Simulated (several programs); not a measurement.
## Many methods on one cell: AlGaAs2 (R3m)

A 4-atom cell of AlGaAs2 (R3m) from a materials database, relaxed with r2SCAN in the unnamed code, was computed with several methods. It is trigonal, R3m (No. 160); conventional cell a = 4.013 Å, c = 19.639 Å, 22.83 Å³ an atom. Around Al lie 4 As at 2.45–2.46 Å; around Ga lie 4 As at 2.46 Å; around As lie 1 Al at 2.46 Å and 3 Ga at 2.46 Å; around As lie 3 Al at 2.45 Å and 1 Ga at 2.46 Å. The values are computed, spin-unpolarised, and not measurements.

```cif
data_structure
_symmetry_space_group_name_H-M 'R3m:H'
_symmetry_Int_Tables_number 160
_cell_length_a 4.0131
_cell_length_b 4.0131
_cell_length_c 19.6386
_cell_angle_alpha 90.000
_cell_angle_beta 90.000
_cell_angle_gamma 120.000
_cell_volume 273.91
loop_
_atom_site_label
_atom_site_type_symbol
_atom_site_symmetry_multiplicity
_atom_site_Wyckoff_symbol
_atom_site_fract_x
_atom_site_fract_y
_atom_site_fract_z
_atom_site_occupancy
Al1 Al 3 a 0.66667 0.33333 0.33300 1
Ga1 Ga 3 a 0.33333 0.66667 0.16685 1
As1 As 3 a 0.00000 0.00000 0.12486 1
As2 As 3 a 0.33333 0.66667 0.29195 1
```

Gaps and times are for a single point on this cell; volume and bulk modulus come from each method's own relaxation or energy curve at fixed shape, which is too stiff where a cell has free coordinates or axes. Times are rough, from shared hosts (Arm Neoverse V1; Arm Neoverse V2; Intel Xeon 6975P-C), and each method has its own mesh and cell size. A double dagger marks a value from a curve with shape and coordinates held. PM7 (MOPAC), GFN1-xTB (tblite), GFN2-xTB (tblite) treat a cluster of cells at its zone centre, which samples few k points: where these miss a band edge, the gap comes out too large for that reason alone. Gaps from k meshes are read at a limited set of points (mesh, symmetry points, PBE's band edges), so each method's own least gap may be somewhat smaller. xTB and the PM methods were fitted mostly to molecules, and can miss a solid's gap by electronvolts. Minimal bases can be far off for gaps. Times of the plane-wave ladder aren't listed, since it ran on unlike processors and cards. GLLB-SC's gap includes the derivative discontinuity. G0W0 is at finite bands, cutoff and mesh. d marks a direct gap, i an indirect one (no mark: not told apart), a dash a value that wasn't computed or didn't pass its checks.

```csv
method,kind,gap (eV),own volume (Å³/atom),bulk modulus (GPa),atoms computed,processor time
PBEsol,semilocal,–,22.76,–,4,–
light PBE (260 eV and a coarse mesh),light plane-wave,0.84 d,–,–,4,1.4 s
GFN1-xTB (DFTB+),tight binding,0.45 d,–,–,4,–
PBE,semilocal,0.88 d,23.60,64‡,4,–
PBE/single zeta (GPAW),small basis,0.89 d,–,–,4,–
LDA,semilocal,0.68 d,–,–,4,–
r2SCAN,semilocal,1.34 d,22.83,74‡,4,–
GFN1-xTB (tblite),tight binding,0.40,–,–,cluster,–
PBE/SZV (CP2K),small basis,1.27 d,24.57‡,72‡,4,–
GFN2-xTB (tblite),tight binding,2.29,–,–,cluster,–
PBE/DZVP (CP2K),small basis,0.89 d,23.89‡,68‡,4,–
GLLB-SC (GPAW),model potential,1.55,–,–,4,–
PM7 (MOPAC),semi-empirical,5.15,–,–,cluster,–
PBE+SOC,semilocal,0.78 d,–,–,4,–
G0W0@PBE (120 eV screening cutoff),many-body,1.70,–,–,4,–
G0W0@LDA (140 eV screening cutoff),many-body,1.57,–,–,4,–
G0W0@r2SCAN (140 eV screening cutoff),many-body,1.92,–,–,4,–
```

Against r2SCAN (1.34 eV) and with closed or daggered gaps left aside, the nearest gap at the points sampled is that of PBE/SZV (CP2K) (-0.07 eV) and the farthest that of PM7 (MOPAC) (+3.81 eV). r2SCAN is only a yardstick of convenience: semilocal gaps usually lie below measured ones, which GLLB-SC and hybrids aim to mend.

Volumes against r2SCAN's: PBEsol -0.3 %, PBE +3.4 %.

Only the rows marked +SOC include spin-orbit coupling.
